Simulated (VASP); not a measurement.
The system is GdIn3.

```
CELL_PARAMETERS angstrom
4.63934 0.00000 0.00000
0.00000 4.63934 0.00000
0.00000 0.00000 4.63934
ATOMIC_POSITIONS crystal
Gd 0.00000 0.00000 0.00000
In 0.50000 0.50000 0.00000
In 0.00000 0.50000 0.50000
In 0.50000 0.00000 0.50000
```

The cell comes from a database or a generator and needn't be the stable form of this composition.

* Program: VASP 6.6.1
* Task: relaxation of cell and atoms
* Functional: PBEsol
* Potentials or basis: VASP PAW PBE potentials, release 64 (Gd, In_d)
* Cutoff: 600 eV
* k mesh: 5 × 5 × 5
* Occupations: fermi-dirac, width 0.05 eV
* Spin: collinear spin, ferromagnetic start
* Starting moments: [7.0, 0.0, 0.0, 0.0] μB

At the start: pressure -2.2 GPa; volume 24.96 Å³/atom.

Problem. Where does the relaxation end?

Solution. Over 8 steps the energy falls by 7.4 meV/atom and the volume is 23.96 Å³/atom (-4.0 %); space group Pm-3m (No. 221, to 0.05 Å); moment 6.90 μB per cell.

The path:
```csv
step,energy change (eV),largest force (eV/Å),pressure (GPa),volume (Å³)
1,0.0000,0.0000,-2.24,99.85
2,-0.0276,0.0000,0.64,94.90
3,-0.0295,0.0000,-0.08,95.85
4,-0.0295,0.0000,-0.07,95.74
5,-0.0289,0.0000,0.41,95.32
6,-0.0294,0.0000,0.16,95.66
7,-0.0295,0.0000,-0.07,95.98
8,-0.0295,0.0000,0.01,95.85
```

Final structure:
```
Gd In
1.0
     4.57653    0.00000    0.00000
     0.00000    4.57653    0.00000
     0.00000    0.00000    4.57653
Gd In
1 3
Direct
  0.00000 0.00000 0.00000
  0.50000 0.50000 0.00000
  0.00000 0.50000 0.50000
  0.50000 0.00000 0.50000
```

Caveat: the PAW data sets were made with another functional, which shifts forces and pressure a little; without U or exact exchange the f levels are misplaced, which can shift volumes.

Run time: the PBEsol cell relaxation behind this (4 atoms in its input) took 15 min (wall time) on one MPI rank of Intel Xeon 6975P-C (Granite Rapids). Launch command: `mpirun -np 1 vasp_std > vasp.out`. The host was shared with other jobs.
